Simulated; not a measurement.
## Two runs on Re

The cell comes from COD entry 1534939, which wasn't checked; take it as a given geometry. The listed cell was then made from it by scaling, straining or moving an atom.

First run: DFT, PBE, PAW with the program's default frozen-core files, scalar-relativistic.

Command: `dft run input.yaml --threads 1 --pin off --max-ram 2048MiB --backend cpu --events-out ev --progress --plain --runs-dir out` The run took 5.1 s on 1 thread of Arm Neoverse V1 (shared host), peak memory 0.37 GiB.

```yaml
crystal:
  lattice:
    - [0.029625, 1.9898125, 1.9898125]
    - [1.9898125, 0.029625, 1.9898125]
    - [1.9898125, 1.9898125, 0.029625]
  atoms:
    - { symbol: Re, position: [0.0, 0.0, 0.0] }
kpoints:
  mp_grid: { grid: [14, 14, 14] }
scf:
  occupations: { method: fermi_dirac, width: 0.05 }
hamiltonian:
  xc: pbe
  pseudopotentials: { kind: paw }
output:
  forces: true
  stress: true
  eigenvalues: true
  efg: { contact_densities: true }
```

Result: converged; pressure -8.85 GPa; 6 SCF iterations.

No spin–orbit coupling, which matters for the heavy atoms here.

The input is then changed:

```diff
@@ -6,6 +6,7 @@
   atoms:
     - { symbol: Re, position: [0.0, 0.0, 0.0] }
+  symmetry: { detect: false }
 kpoints:
-  mp_grid: { grid: [14, 14, 14] }
+  mp_grid: { grid: [9, 9, 9] }
 scf:
   occupations: { method: fermi_dirac, width: 0.05 }
@@ -13,4 +14,5 @@
   xc: pbe
   pseudopotentials: { kind: paw }
+  hubbard: { sites: [{ species: Re, l: d, u_eff: 2.0 }], double_counting: fll }
 output:
   forces: true
```

Problem. Predict the outcome of the changed run.

Solution. It converged; pressure -9.24 GPa; 6 SCF iterations.

The results part of its log:

```
SCF 1 converged in 6 iterations: F = -10865.599327 eV  dr2 = 8.84e-8
  greatest PAW one-centre occupation: 1.000 electrons in one spin orbital (limit 2), on the Re atom at site 0 (counted from 0), in its partial waves of l = 0
SCF converged after 6 iterations
Free energy (F): -10865.599327 eV
Harris-Foulkes:  -10865.599327 eV  (|F-HF|=2.73e-8)
Internal energy: -10865.593752 eV  (E = F + TS)
E sigma→0 (E₀):  -10865.596539 eV
Entropy (-TS):   -0.005575 eV (-5.575 meV/atom)
Fermi energy:    22.776197 eV
--- Per-component energies (eV) ---
  E_band       = -90.210120
  E_kinetic    = 538.954228
  E_local      = -795.964332  (includes V_loc(G=0)·N_el)
  E_nonlocal   = 48.561786
  E_hartree    = 282.886009
  E_xc         = -403.243251
  E_vxc        = -303.118664  (∫ρ·V_xc dr)
  E_hubbard    = 2.383943  (on-site DFT+U / exact-exchange correction)
  E_vhub       = -1.164986  (the Hubbard potential's part of the band-sum identity)
  E_paw        = -8658.873306  (= ΣΔE_a)
  E_vpaw       = -143.248531  (= ΣTr[D̂ρ^β])
  E_aug_tail   = -0.000071  (compensation charges beyond the density's cutoff)
  E_ewald      = -1880.298758
  E_smearing   = -0.005575  (= −TS)
  E_closure    = -0.000000  (closes the sum)
  Σ components = -10865.599327   (vs F -10865.599327, Δ=0.00e0)
--- Forces (eV/Å), atoms counted from 1 ---
  atom   1  Re    -0.00000004    -0.00000003    -0.00000003
  max |Σ_I F_I| component: 3.77e-8 eV/Å
--- Stress (GPa, compression-positive) ---
       -9.238909      -3.251147      -3.251082
       -3.251147      -9.238904      -3.251128
       -3.251082      -3.251128      -9.238905
  P = ⅓ Tr σ = -9.2389 GPa (-92.389 kbar)
--- PAW observables at the nuclei: V_zz in 10²¹ V/m², potentials from the cell's mean, atoms counted from 1 ---
  atom   1  Re V_zz =    +3.455096   η = 0.0001   by run symmetry: not_imposed
            electrostatic potential = -15142.488990 V   contact ρ = 9543516.785412 e/Å³
--- Band table (eV; the first three rows and the last of 365) ---
  k-point 0: bands = ["-57.0458", "-18.4365", "-18.3726", "-18.3726", "13.1785", "20.6799", "21.0792", "21.0792", "24.1658", "24.1658", "36.0272", "40.9325"]
  k-point 1: bands = ["-57.0344", "-18.5149", "-18.4424", "-18.3918", "13.7222", "20.6593", "20.9784", "21.3446", "23.9674", "23.9822", "37.0244", "39.5789"]
  k-point 2: bands = ["-57.0063", "-18.8365", "-18.4864", "-18.4398", "15.0547", "20.2070", "21.2478", "21.6942", "23.9695", "24.0422", "36.7191", "39.5391"]
  k-point 364: bands = ["-56.9489", "-19.4044", "-18.6511", "-18.5485", "16.6885", "20.2022", "21.4713", "22.2075", "26.3148", "27.6055", "32.1885", "36.6041"]
Occupation matrices written to <dir>
```
